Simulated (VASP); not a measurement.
Runs of VASP 6.6.1 on AlAs. It takes space group P6_3mc (No. 186, hexagonal). Conventional cell: a = 4.002 Å, b = 4.002 Å, c = 6.578 Å, α = 90.00°, β = 90.00°, γ = 120.00°. As (site symmetry 3m) has 4 Al at 2.45 to 2.46 Å as nearest neighbours. Al (site symmetry 3m) has 4 As at 2.45 to 2.46 Å as nearest neighbours. Measurements of this composition are mostly on another form, of space group No. 216.

```tsv
task	level	potentials or basis	spin	cell	k mesh	cutoff (eV)	smearing	grid for exact exchange (PRECFOCK)	exchange at q = 0	other keys	gap on the mesh (eV)	pressure (GPa)	largest force (eV/Å)
density of states	HSEsol	VASP PAW PBE potentials, release 64 (As, Al)	off	cell strained at random at fixed volume	5 × 5 × 3	520	tetrahedron	Fast	-	-	2.37	-1.0	0.10
single point	HF+D3	VASP PAW PBE potentials, release 64 (As, Al)	off	as given	5 × 5 × 3	700	gaussian 0.01 eV	Fast	default	PREC = Normal; ENCUT = 700	6.76	0.3	0.03
electron localisation function	BLYP	VASP PAW PBE potentials, release 64 (As, Al)	off	as given	8 × 8 × 4	520	gaussian 0.01 eV	-	-	-	1.88	(b)	0.02
single point	RPBE	VASP PAW PBE potentials, release 64 (As, Al)	off	as given	8 × 8 × 4	520	gaussian 0.05 eV	-	-	-	1.83	3.8	0.01
relaxation of cell and atoms	LDA	VASP PAW LDA potentials, release 64 (As, Al)	off	relaxed from: cell strained at random at fixed volume	8 × 8 × 4	600	tetrahedron	-	-	ISMEAR = -5; SIGMA = 0.1; ALGO = VeryFast	1.63	0.0	0.02
optical spectrum	PBE	VASP PAW PBE potentials, release 54 (As, Al)	collinear, ferrimagnetic start, SOC	volume scaled by 1.25	6 × 6 × 3	500	tetrahedron	-	-	-	-	(a)	0.02
```

Q: Estimate the missing entries.

A: (a) -8.4; (b) 4.9.

Caveats: the PAW data sets were made with another functional, which shifts forces and pressure a little (some runs); an odd mesh through Γ misses points on the zone boundary, where band edges often lie (some runs); spectra need much finer meshes, so this one isn't converged (some runs); independent-particle spectra lack excitons (some runs).

A k mesh can miss the band edges, and rows without SOC leave out spin-orbit coupling on As.

Run times: 6 timed runs behind this (inputs of 4 atoms) needed 16 s to 16 min of wall time each (median 6.1 min), on one MPI rank of Intel Xeon 6975P-C (Granite Rapids). For example: RPBE single point, 16 s; LDA cell relaxation, 3.9 min; HF+D3 single point, 9.3 min. Launch command of the longest: `mpirun -np 1 vasp_ncl > vasp.out`. This isn't a like-for-like benchmark. The hosts were shared, so the times are rough.
